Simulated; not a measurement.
# InP (P6_3mc), zone-centre modes

The calculation used an electronic-structure code, DFT PBE, scalar-relativistic, plane waves, PAW. Settings: plane waves to 420 eV, k-mesh 6×6×4 (Γ-centred), Gaussian smearing 0.05 eV. No spin polarisation.

The starting cell (as given, not relaxed at this level; this wurtzite form isn't the usual structure):

```xyz
4
Lattice="4.1681 0.0000 0.0000 -2.0841 3.6097 0.0000 0.0000 0.0000 6.8400" Properties=species:S:1:pos:R:3 pbc="T T T"
In    2.0841    1.2032    3.4213
In    0.0000    2.4065    0.0013
P     2.0841    1.2032    5.9837
P     0.0000    2.4065    2.5637
```

Harmonic modes by finite displacements of 0.02 Å, without the LO–TO term.

Problem. At this geometry, is the structure stable against these modes?

Solution. Yes: no mode is imaginary beyond 10 cm⁻¹, and only the three translations lie near zero.

Problem. List the wavenumbers in cm⁻¹.

Solution. 0, 0, 0, 49, 49, 161, 292, 297, 297, 297, 297, 326.

Cost: 1 run of about 0.46 core-minutes, on Intel Xeon Platinum 8488C (Sapphire Rapids) (shared hosts).